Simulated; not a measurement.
Clean, relaxed (111) surface of Ti, space group Fm-3m (No. 225) (top face towards +c; atoms held fixed, by place in the list: 1, 2):

```
CELL_PARAMETERS angstrom
2.86791 0.00000 0.00000
-1.43396 2.48369 0.00000
0.00000 0.00000 24.02492
ATOMIC_POSITIONS crystal
Ti 0.66667 0.33333 0.35380
Ti 0.33333 0.66667 0.45127
Ti 0.00000 0.00000 0.55032
Ti 0.66667 0.33333 0.64140
```

Level of theory: DFT PBEsol, scalar-relativistic, plane waves, PAW. Settings: cutoff 420 eV, Γ-centred mesh 12×12×1 on the computed 4-atom cell, Gaussian smearing of 0.10 eV; no spin polarisation. The cell repeats along c with a dipole correction in the vacuum.

The adsorption energy is E(slab + adsorbate) − E(slab) − E(free adsorbate, spin-polarised where open-shell). Heights count from the highest slab atom after relaxation. Δp counts per cell along +c. With the adsorbate the cell is lengthened along c to keep the vacuum.

An adsorbate (one adsorbate per 7.1 Å²) relaxed from the hollow (Ti-Ti-Ti) at (0.33, 0.67) site binds with -8.82 eV, its anchoring atom 0.90 Å over the highest slab atom; the slab's dipole changes by -0.024 e·Å and the work function by +0.63 eV.

Task: Which adsorbate is it? It is a single non-metal or semimetal atom.

Result: O (atom). This is one of several that fit.

Each end is the local minimum or symmetric point that its start leads to. This isn't the usual crystal structure of Ti. The slab is only 7.0 Å thick, so the energies aren't converged with thickness.

Spin polarisation was left out, and a magnetic state may lie lower.

Wall-clock times, where recorded: PBEsol cell relaxation, 25 s on one thread of Intel Xeon at 2.5 GHz (Skylake/Cascade Lake); PBEsol single point, 2.3 min on 4 threads (processor not recorded); PBEsol relaxation (4 runs, 4 to 5 atoms), 99 s to 12 min each on one thread of Intel Xeon at 2.5 GHz (Skylake/Cascade Lake). The times give a sense of scale, and aren't a controlled comparison. Some hosts were shared with other jobs. The program was a development build.
